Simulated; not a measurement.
## Structures of BiF3: which is lowest?

Plane-wave DFT with scalar-relativistic PAW potentials, cutoff 420 eV, Γ-centred meshes chosen by cell and gap, Gaussian smearing with energies taken to zero width. Every cell was relaxed (cell and atoms) in a run of its own, within the symmetry of its start. Functional: LDA.

Relaxed structures (starts from databases or built by putting these elements on another compound's sites):
A. Pm-3m, 4 atoms in the computed cell, a = 4.470 Å; sites (symmetry × multiplicity) Bi m-3m × 1, F 4/mm.m × 3; start: built
B. Fm-3m, 4 atoms in the computed cell, a = 5.624 Å; sites (symmetry × multiplicity) Bi m-3m × 4, F -43m × 8 + m-3m × 4; start: database

Rank them by energy. Could pressure change the order?

| structure | group | E − E(lowest) (meV/atom) | V (Å³/atom) | gap on mesh (eV) |
| --- | --- | --- | --- | --- |
| A | Pm-3m | 0.0 | 22.33 | 2.86 |
| B | Fm-3m | 40 | 11.12 | 4.34 |

A is lowest, 40 meV/atom under B. B is denser by 11.21 Å³/atom, so pressure favours it: ΔE/ΔV, with ΔE in eV and 1 eV/Å³ = 160.2 GPa, gives about 0.6 GPa for equal enthalpy if both cells were rigid, a rough figure since the two compress differently. Other structures may lie lower than all of these, and vibrations aren't counted.

Spin-orbit coupling is left out, which matters for the bands of heavy elements. For Tl, Pb and Bi spin-orbit coupling shifts energies too.

Timing: of two timed runs behind this (LDA cell relaxation; inputs of 4 atoms), the shorter took 9.7 s of wall time and the longer 32 s, on one thread of Arm Neoverse V1 or Intel Xeon at 2.5 GHz (Skylake/Cascade Lake). Launch command: `dft run input.yaml --threads 1 --pin off --max-ram 2560MiB --backend cpu --events-out ev --progress --plain --runs-dir out`. The hosts were shared, so the times are rough. The program was a development build.
